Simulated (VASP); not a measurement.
SiO2 (Quartz):

```
CELL_PARAMETERS angstrom
4.91580 0.00000 0.00000
-2.45790 4.25721 0.00000
0.00000 0.00000 5.40910
ATOMIC_POSITIONS crystal
Si 0.53030 0.00000 0.33333
Si 0.00000 0.53030 0.66667
Si 0.46970 0.46970 0.00000
O 0.14620 0.41420 0.88100
O 0.58580 0.73200 0.21433
O 0.26800 0.85380 0.54767
O 0.41420 0.14620 0.11900
O 0.73200 0.58580 0.78567
O 0.85380 0.26800 0.45233
```

```yaml
Program: VASP 6.6.1
Task: relaxation of cell and atoms
Functional: PBEsol
Potentials_or_basis: VASP PAW PBE potentials, release 64 (Si, O)
Cutoff: 600 eV
k_mesh: 6 × 6 × 5
Occupations: gaussian, width 0.03 eV
Spin: no spin polarisation
```

At the start: pressure 4.6 GPa; volume 12.58 Å³/atom.

Problem. Where does the relaxation end?

Solution. Over 7 steps the energy falls by 4.3 meV/atom and the volume is 12.83 Å³/atom (+2.0 %); space group P3_121 (No. 152, to 0.05 Å).

Step by step:
| step | energy change (eV) | largest force (eV/Å) | pressure (GPa) | volume (Å³) |
| --- | --- | --- | --- | --- |
| 1 | 0.0000 | 0.3017 | 4.60 | 113.20 |
| 2 | 0.0445 | 0.3965 | -6.18 | 119.22 |
| 3 | -0.0386 | 0.0140 | -0.06 | 115.59 |
| 4 | -0.0386 | 0.0173 | 0.04 | 115.54 |
| 5 | -0.0387 | 0.0130 | 0.03 | 115.52 |
| 6 | -0.0387 | 0.0195 | 0.04 | 115.50 |
| 7 | -0.0387 | 0.0082 | 0.02 | 115.50 |

Final structure:
```cif
data_structure
_symmetry_space_group_name_H-M 'P 1'
_symmetry_Int_Tables_number 1
_cell_length_a 4.9493
_cell_length_b 4.9493
_cell_length_c 5.4446
_cell_angle_alpha 90.000
_cell_angle_beta 90.000
_cell_angle_gamma 120.000
_cell_volume 115.50
loop_
_atom_site_label
_atom_site_type_symbol
_atom_site_fract_x
_atom_site_fract_y
_atom_site_fract_z
_atom_site_occupancy
Si1 Si 0.53020 0.00000 0.33333 1
Si2 Si 0.00000 0.53020 0.66667 1
Si3 Si 0.46980 0.46980 0.00000 1
O1 O 0.14507 0.41281 0.88151 1
O2 O 0.58719 0.73227 0.21485 1
O3 O 0.26773 0.85493 0.54818 1
O4 O 0.41281 0.14507 0.11849 1
O5 O 0.73227 0.58719 0.78515 1
O6 O 0.85493 0.26773 0.45182 1
```

Caveat: the PAW data sets were made with another functional, which shifts forces and pressure a little.

The PBEsol cell relaxation behind this (9 atoms in its input) took 73 s of wall time on 4 MPI ranks of Intel Xeon Platinum 8488C (Sapphire Rapids). Launch command: `mpirun -np 4 vasp_std > vasp.out`. The host was shared, so the time is rough.
